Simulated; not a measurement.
The system is CsI.

```
CELL_PARAMETERS angstrom
4.58167 -0.06845 -0.06629
-0.06845 4.53496 -0.01663
-0.06629 -0.01663 4.58570
ATOMIC_POSITIONS crystal
Cs 0.00000 0.00000 0.00000
I 0.50000 0.50000 0.50000
```

The cell isn't the ideal one: cell strained at random.

```yaml
Program: an electronic-structure code
Task: relaxation of cell and atoms
Functional: r2SCAN
Potentials_or_basis: all-electron LAPW, point nuclei
Basis_error_allowed: 0.001 eV/atom
k_mesh: 6 × 6 × 6
Occupations: fixed
Spin: no spin polarisation
```

At the start: volume 47.62 Å³/atom.

Task: How do energy, volume and symmetry change on relaxing?

Result: Over 5 steps the energy falls by 4.0 meV/atom and the volume is 49.01 Å³/atom (+2.9 %); space group Pm-3m (No. 221, to 0.05 Å).

Step by step:
| step | energy change (eV) | largest force (eV/Å) | volume (Å³) |
| --- | --- | --- | --- |
| 1 | 0.0000 | 0.0000 | 95.24 |
| 2 | -0.0043 | 0.0000 | 96.37 |
| 3 | -0.0077 | 0.0000 | 98.05 |
| 4 | -0.0080 | 0.0000 | 98.02 |
| 5 | -0.0080 | 0.0000 | 98.02 |

Final structure:
```
CELL_PARAMETERS angstrom
4.61074 -0.00435 -0.00403
-0.00429 4.61072 -0.00035
-0.00402 -0.00035 4.61090
ATOMIC_POSITIONS crystal
Cs 0.00000 0.00000 0.00000
I 0.50000 0.50000 0.50000
```

Time and hardware: the r2SCAN cell relaxation behind this (2 atoms in its input) took 89 s on one thread of AMD EPYC 7R43 (Zen 3), with a peak memory of 0.52 GiB. The command was `dft run input.yaml --threads 1 --pin off --max-ram 2560MiB --backend cpu --events-out ev --progress --plain --runs-dir out`. The host was shared, so the time is rough. The program was a development build.
